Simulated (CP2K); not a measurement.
Runs of CP2K 2026.2 on HgS. Symmetry: F-43m, No. 216, cubic system. The conventional cell has a = 5.852 Å, b = 5.852 Å, c = 5.852 Å, α = 90.00°, β = 90.00°, γ = 90.00°. Hg (site symmetry -43m) has 4 S at 2.53 Å as nearest neighbours. S (site symmetry -43m) has 4 Hg at 2.53 Å as nearest neighbours. Measurements of this composition are mostly on another form, of space group No. 152.

```tsv
task	level	potentials or basis	cutoff radius of the dispersion sum (A)	points a segment of the path (NPOINTS)	bands added on the path	cutoff of the non-local correlation (Ry)	D3 from the s-dftd3 library (D3_REFERENCE_CODE)	gap on the mesh (eV)	pressure (GPa)
single point	r2SCAN+D4	POTENTIAL_UZH Hg GTH-SCAN-q12, S GTH-SCAN-q6; TZVP-MOLOPT-SCAN-GTH basis	20	-	-	-	-	none	(a)
band structure	PBE	POTENTIAL_UZH Hg GTH-PBE-q12, S GTH-PBE-q6; TZVP-MOLOPT-PBE-GTH basis	-	6	2	-	-	none	5.1
band structure	LDA	POTENTIAL_UZH Hg GTH-PBE-q12, S GTH-PBE-q6; TZVP-MOLOPT-PBE-GTH basis	-	6	2	-	-	none	0.6
single point	r2SCAN+rVV10	POTENTIAL_UZH Hg GTH-SCAN-q12, S GTH-SCAN-q6; TZVP-MOLOPT-SCAN-GTH basis	-	-	-	300	-	none	1.3
band structure	AM05	POTENTIAL_UZH Hg GTH-PBE-q12, S GTH-PBE-q6; TZVP-MOLOPT-PBE-GTH basis	-	6	2	-	-	none	(b)
band structure	PBEsol	POTENTIAL_UZH Hg GTH-PBE-q12, S GTH-PBE-q6; TZVP-MOLOPT-PBE-GTH basis	-	6	2	-	-	none	2.0
band structure	r2SCAN	POTENTIAL_UZH Hg GTH-PBE-q12, S GTH-PBE-q6; TZVP-MOLOPT-PBE-GTH basis	-	6	2	-	-	none	1.6
band structure	BEEF-vdW	POTENTIAL_UZH Hg GTH-PBE-q12, S GTH-PBE-q6; TZVP-MOLOPT-PBE-GTH basis	-	6	2	300	-	none	(c)
single point	r2SCAN+D3(BJ)	POTENTIAL_UZH Hg GTH-SCAN-q12, S GTH-SCAN-q6; TZVP-MOLOPT-SCAN-GTH basis	20	-	-	-	yes	none	1.1
single point	r2SCAN	POTENTIAL_UZH Hg GTH-SCAN-q12, S GTH-SCAN-q6; TZVP-MOLOPT-SCAN-GTH basis	-	-	-	-	-	none	2.1
band structure	BLYP	POTENTIAL_UZH Hg GTH-PBE-q12, S GTH-PBE-q6; TZVP-MOLOPT-PBE-GTH basis	-	6	2	-	-	none	9.4
single point	r2SCAN+D3(BJ)+ATM	POTENTIAL_UZH Hg GTH-SCAN-q12, S GTH-SCAN-q6; TZVP-MOLOPT-SCAN-GTH basis	20	-	-	-	yes	none	1.3
```

Alike in all rows: no spin polarisation; cell as given; k mesh 8 × 8 × 8; smearing fermi-dirac 0.05 eV.

**Question.** Fill in the values left out.

**Answer.** (a) 1.4; (b) 2.4; (c) 6.9.

Caveats: the basis of atomic orbitals isn't converged, which shifts pressures, moduli and gaps; spin-orbit coupling is left out, which moves the levels of the heavy elements (some runs); the potentials were made for another functional, which shifts forces and pressure (some runs); pairwise dispersion overbinds metals, which lowers pressure and volume (some runs).

A k mesh can miss the band edges, and the runs leave out spin-orbit coupling on Hg.

A gap of «none» marks a metal or a gap under the smearing width.

Timing: 12 timed runs behind this (inputs of 2 atoms) took 34 to 77 s of wall time each (median 55 s), on one thread of Arm Neoverse V2. For example: AM05 band structure, 34 s; PBE band structure, 35 s; PBEsol band structure, 36 s; BEEF-vdW band structure, 40 s; r2SCAN single point, 70 s; r2SCAN band structure, 73 s. Launch command of the longest: `OMP_NUM_THREADS=1 cp2k.psmp -i hgs_scf.inp -o hgs_scf.out`. The times give a sense of scale, and aren't a controlled comparison. The hosts were shared with other jobs, which can slow a run.
